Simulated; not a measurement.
**Run, AlAgSe2**

Input file of the program:

```yaml
crystal:
  lattice:
    - [0.0, 5.90782, 0.0]
    - [5.90782, 0.0, 0.0]
    - [2.95391, 2.95391, -5.33152]
  atoms:
    - { symbol: Ag, position: [0.0, 0.0, 0.0] }
    - { symbol: Ag, position: [0.75, 0.25, 0.5] }
    - { symbol: Se, position: [0.375, 0.395, 0.75] }
    - { symbol: Se, position: [0.605, 0.125, 0.25] }
    - { symbol: Se, position: [0.875, 0.855, 0.75] }
    - { symbol: Se, position: [0.145, 0.625, 0.25] }
    - { symbol: Al, position: [0.5, 0.5, 0.0] }
    - { symbol: Al, position: [0.25, 0.75, 0.5] }
  symmetry: { tolerance: 0.0003 }
kpoints:
  mp_grid: { grid: [5, 5, 5], shift: [0, 0, 0] }
  band_path:
    path:
      - [0.0, 0.0, 0.0]
      - [0.5, 0.5, 0.5]
      - [0.5, 0.5, 0.25]
      - [0.0, 0.5, 0.0]
      - [0.0, 0.0, 0.0]
      - [0.0, 0.0, -0.5]
      - [0.0, 0.34651624, -0.32674188]
      - [0.0, 0.65348376, 0.32674188]
      - [0.0, 0.0, 0.0]
      - [0.5, 0.5, 0.5]
      - [0.34651624, 0.65348376, 0.5]
    npoints: 6
magnetization:
  spin_polarized: false
scf:
  occupations: { method: fermi_dirac }
  lower_state_search: "off"
  max_iter: 200
hamiltonian:
  pseudopotentials: { kind: paw }
  xc: pbe
basis:
  ecutwfc: 420
  fft_grid_basis: typed
output:
  forces: true
  stress: true
  eigenvalues: true
  bader: true
  populations: true
  elf: true
  write_potential: true
  volumetric_format: npy
  dos:
    e_range: [-12, 8]
    de: 0.05
    projected: { site_lists: { Ag: [Ag], Al: [Al], Se: [Se] } }
checkpoint:
  read: saved_state
```

The saved state is an earlier solution for the same cell, perhaps on another mesh. 

Output (shortened):

```
Pseudopotentials: kind: paw
Pseudopotential: Ag, paw, valence charge 19, recommended cutoff 420 eV (normal), Ag.paw
Pseudopotential: Se, paw, valence charge 16, recommended cutoff 420 eV (normal), Se.paw
Pseudopotential: Al, paw, valence charge 3, recommended cutoff 420 eV (normal), Al.paw
Functional definition: PBE
  exchange = pbe_x(kappa = kappa, mu = beta*pi^2/3)
  correlation = pbe_c(beta = beta)
Crystal: 8 atoms, lattice volume = 186.083 Å³
Basis set: ecut = 420 eV, 3617 PW (Γ), exchange–correlation on 80×80×96 points (8 copies of the dense FFT grid, shifted against one another)
Bands: 65, of which v1, the nominal top of the filled ones, is band 54 counted from 1 (53 counted from 0)
Symmetry: 8 space group operations
Space group: I-42d (ITA 122), of the structure as read, at distance tolerance 1.7e-3 Å
k-points: 18 of 125 (time reversal used)
Initial density: read from a saved state, or passed on in memory by an earlier SCF of this step, an earlier step, the calling program or the single point that the run made first
Functional: x = pbe(κ = 0.804, μ = 0.2195), c = pbe(β = 0.0667)
SCF iter   1: F=—  Δρ=5.32e-4  dr2=9.77e-4
SCF iter   2: F=—  Δρ=2.95e-4  dr2=2.71e-4
SCF iter   3: F=—  Δρ=1.22e-4  dr2=4.07e-5
SCF iter   4: F=—  Δρ=4.35e-5  dr2=4.23e-6
SCF iter   5: F=—  Δρ=1.12e-5  dr2=2.62e-7
SCF iter   6: F=-38137.0286 eV  Δρ=2.63e-6  dr2=1.42e-8
Free energy (F): -38137.0286 eV
Harris-Foulkes:  -38137.0286 eV  (|F-HF|=3.30e-8)
Internal energy: -38137.0283 eV  (E = F + TS)
E sigma→0 (E₀):  -38137.0284 eV
Entropy (-TS):   -0.0002 eV (-0.030 meV/atom)
Fermi energy:    8.7570 eV
--- Per-component energies (eV) ---
  E_band       = -2283.3626
  E_kinetic    = 1582.6147
  E_local      = -17537.2713  (includes V_loc(G=0)·N_el)
  E_nonlocal   = -2200.6553
  E_hartree    = 8375.9184
  E_xc         = -867.8448
  E_vxc        = -922.9387  (∫ρ·V_xc dr)
  E_paw        = -16386.0652  (= ΣΔE_a)
  E_vpaw       = 43.0450  (= ΣTr[D̂ρ^β])
  E_aug_tail   = -0.0017  (compensation charges beyond the density's cutoff)
  E_ewald      = -11103.7231
  E_smearing   = -0.0002  (= −TS)
--- Stress (GPa, compression-positive) ---
        4.8097       0.0000       0.0000
        0.0000       4.8097       0.0000
        0.0000       0.0000       5.2042
  P = ⅓ Tr σ = 4.9412 GPa (49.412 kbar)
--- Löwdin populations: 8 sites ---
  site symbol       q [e]
     0     Ag     18.4388
     1     Ag     18.4388
     2     Se     16.4103
     3     Se     16.4103
     4     Se     16.4103
     5     Se     16.4103
     6     Al      2.5034
     7     Al      2.5034
  spilling = 0.0044 (of n_electrons = 108.0000)
--- Bader charges: 8 sites ---
  site symbol  charge [e]  shift [e]
     0     Ag      0.2571     0.0038
     1     Ag      0.2571     0.0038
     2     Se     -1.1851     0.0017
     3     Se     -1.1851     0.0017
     4     Se     -1.1851     0.0017
     5     Se     -1.1851     0.0017
     6     Al      2.1131     0.0005
     7     Al      2.1131     0.0005
```

Total energies depend on the potentials used, so only differences within one code and one set of settings carry meaning.

Origin: a database entry at a rescaled volume.

Timing: the run behind this (8 atoms in its input) took 2.3 min on one thread (processor not recorded). The program was a development build.
